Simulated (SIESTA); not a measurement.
MnPd:

```xyz
2
Lattice="3.1101 0.0000 0.0000 0.0000 3.1101 0.0000 0.0000 0.0000 3.1101" Properties=species:S:1:pos:R:3 pbc="T T T"
Pd    1.5551    1.5551    1.5551
Mn    0.0000    0.0000    0.0000
```

The cell comes from a database or a generator and needn't be the stable form of this composition.

Alike in all runs: program SIESTA 5.4.2; functional PBE; potentials or basis PseudoDojo 0.4 standard (PBE files); basis DZP (energy shift 0.003 Ry; two zetas on semicore shells); grid cutoff 800 Ry; energy shift 0.003 Ry; k mesh 9 × 9 × 9; occupations fermi-dirac, width 0.05 eV.

Starts and where they ended:

| start | free energy over the lowest (meV/atom) | net moment (μB) | site or absolute moments (μB) | gap |
| --- | --- | --- | --- | --- |
| collinear spin, ferromagnetic start of up to 4 μB | 0.0 | 4.42 | Pd +0.16; Mn +4.26 | none (metal or under the smearing width) |
| collinear spin, fm_larger start of up to 5.5 μB | 0.0 | 4.42 | Pd +0.16; Mn +4.26 | none (metal or under the smearing width) |
| collinear spin, zero start | 923.7 | 0.00 | - | none (metal or under the smearing width) |
| non-collinear spin, random start of up to 2.1 μB | 0.0 | 4.42 | - | none (metal or under the smearing width) |

The spin-polarised runs without a constraint all converged, yet they end up to 924 meV/atom apart: a converged run can sit in a state that isn't the lowest. A still lower state may exist.

Caveats: the basis of atomic orbitals isn't converged, which shifts pressures, moduli and gaps.

Run times: 4 timed runs behind this (PBE single point; inputs of 2 atoms) took 78 s to 2.8 min of wall time each, on one thread of AMD EPYC 9R45 (Zen 5). Launch command of the longest: `siesta < MnPd.fdf > MnPd.out 2>&1`. The hosts were shared with other jobs.
